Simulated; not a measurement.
Computed with DFT PBE, scalar-relativistic, plane waves, PAW. Settings: cutoff 420 eV, Γ-centred meshes spaced at most about 0.3 Å⁻¹, and about 0.25 Å⁻¹ or finer for metals (2π included), Gaussian smearing. No spin polarisation.

These are static total energies at zero pressure.

Two forms of Ta₃Ge were relaxed alike.

A.

```
Ta Ge
1.0
     5.17475    0.00000    0.00000
     0.00000    5.17475    0.00000
     0.00000    0.00000    5.17475
Ta Ge
6 2
Direct
  0.25000 0.00000 0.50000
  0.50000 0.75000 0.00000
  0.75000 0.00000 0.50000
  0.50000 0.25000 0.00000
  0.00000 0.50000 0.75000
  0.00000 0.50000 0.25000
  0.00000 0.00000 0.00000
  0.50000 0.50000 0.50000
```

B.

```
Ta Ge
1.0
     3.42210    0.00000    0.00000
     0.00000    3.42210    0.00000
     0.00000    0.00000    5.95289
Ta Ge
3 1
Cartesian
  0.0000 0.0000 0.0000
  1.7110 1.7110 1.5516
  1.7110 1.7110 4.4013
  0.0000 0.0000 2.9764
```

Question: Which would you expect to be lower, and how large is the difference?

Answer: B is lower, by 23 meV/atom. A has the A15 type, space group Pm-3n (No. 223), 17.3 Å³/atom and no gap on its mesh; B has space group P4/mmm (No. 123), 17.4 Å³/atom and no gap. Counting Ta atoms around Ge (those within 1.25 times the shortest such distance or 1.15 times the sum of covalent radii), A has Ge 12 and B has Ge 10. In A, Ta has 2 Ta at 2.59 Å, 4 Ge at 2.89 Å and 8 Ta at 3.17 Å; around Ge lie 12 Ta at 2.89 Å. In B, around Ta on a site of symmetry 4/mmm lie 8 Ta at 2.87 Å, 2 Ge at 2.98 Å and 4 Ta at 3.42 Å; Ta on a site of symmetry 4mm is surrounded by 4 Ge at 2.81 Å, 5 Ta at 2.85–2.87 Å, 1 Ta at 3.10 Å and 4 Ta at 3.42 Å; Ge has 10 Ta at 2.81–2.98 Å and 4 Ge at 3.42 Å. Both come from invented guesses. Shaken at random and relaxed again, A came back. Shaken at random and relaxed again, B came back. The lowest form computed isn't among them: it has space group P4_2/n (No. 86), 17.5 Å³/atom, is reached from a Materials Project cell and lies 104 meV/atom below the best shown.

The k mesh leaves some 4 meV/atom of noise in the energy of each metallic cell. These runs have no spin–orbit coupling, which can matter for Ta. Some candidate types were left out of the draw beforehand, so a known form may be missing.
